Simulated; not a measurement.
# MnRh: pressure against volume

One table from this session's results is given with a row withheld; the runs are named, their logs left out.

Method: DFT PBE, scalar-relativistic.

## The system as given

Symmetry: Pm-3m, No. 221, cubic system. The conventional cell has a = 3.044 Å, b = 3.044 Å, c = 3.044 Å, α = 90.00°, β = 90.00°, γ = 90.00°. Around Mn (site symmetry m-3m) lie 8 Rh at 2.64 Å. Rh (site symmetry m-3m) is surrounded by 8 Mn at 2.64 Å.

Coordinates:

```cif
data_structure
_symmetry_space_group_name_H-M 'P 1'
_symmetry_Int_Tables_number 1
_cell_length_a 3.0440
_cell_length_b 3.0440
_cell_length_c 3.0440
_cell_angle_alpha 90.000
_cell_angle_beta 90.000
_cell_angle_gamma 90.000
_cell_volume 28.21
loop_
_atom_site_label
_atom_site_type_symbol
_atom_site_fract_x
_atom_site_fract_y
_atom_site_fract_z
_atom_site_occupancy
Mn1 Mn 0.00000 0.00000 0.00000 1
Rh1 Rh 0.50000 0.50000 0.50000 1
```

Structure: COD 1522186, as refined from experiment and not relaxed.

Atoms are numbered in the order of the input: Mn1, Rh2.

Set-up of the first run:

input.yaml reads:

```yaml
crystal:
  lattice:
    - [3.0028598217, 0.0, 0.0]
    - [0.0, 3.0028598217, 0.0]
    - [0.0, 0.0, 3.0028598217]
  atoms:
    - { symbol: Mn, position: [0.0, 0.0, 0.0], spin: 4.0 }
    - { symbol: Rh, position: [0.5, 0.5, 0.5] }
magnetization:
  spin_polarized: true
kpoints:
  mp_grid: { grid: [12, 12, 12] }
scf:
  occupations: { method: fermi_dirac, width: 0.08 }
hamiltonian:
  xc: pbe
  pseudopotentials: { kind: all_electron, lapw: { basis_error: 0.001 } }
output:
  forces: true
  stress: true
  eigenvalues: true
```

Among the steps run: Volume × 0.96, LAPW; Volume × 0.96, PAW; Volume × 0.96, crystal datasets; Volume × 0.98, LAPW; Volume × 0.98, PAW; Volume × 1.02, LAPW; Volume × 1.02, PAW; Volume × 1.04, LAPW; Volume × 1.04, PAW; Volume × 1.04, crystal datasets.

One of the session's tables, all rows but one given; the rest of the session is left out.

It belongs to the step «Fits». 

| method | volume (Å³/atom) | moment Mn1 (μB) | moment Rh2 (μB) |
| --- | --- | --- | --- |
| LAPW | 13.539 | 3.47 | 0.57 |
| LAPW | 13.821 | 3.51 | 0.55 |
| LAPW | 14.103 | ? | ? |
| LAPW | 14.385 | 3.58 | 0.51 |
| LAPW | 14.667 | 3.61 | 0.49 |
| PAW | 13.539 | 3.40 | 0.57 |
| PAW | 13.821 | 3.44 | 0.55 |
| PAW | 14.103 | 3.48 | 0.53 |
| PAW | 14.385 | 3.51 | 0.51 |
| PAW | 14.667 | 3.55 | 0.49 |
| crystal datasets | 13.539 | 3.40 | 0.57 |
| crystal datasets | 14.103 | 3.48 | 0.53 |
| crystal datasets | 14.667 | 3.55 | 0.49 |

Estimate the missing values for LAPW, 14.103.

**Answer.** moment Mn1 (μB): 3.54; moment Rh2 (μB): 0.53. In the column «moment Mn1 (μB)» it lies between PAW, 14.385 (3.51) and PAW, 14.667 (3.55).

To keep in mind: Warnings in the runs' records: gradients without spin orbit, crystal datasets made.

Timing: 13 timed runs behind this (inputs of 2 atoms) took 10 to 80 s of wall time each (median 46 s), on one thread (processor not recorded). The program was a development build.
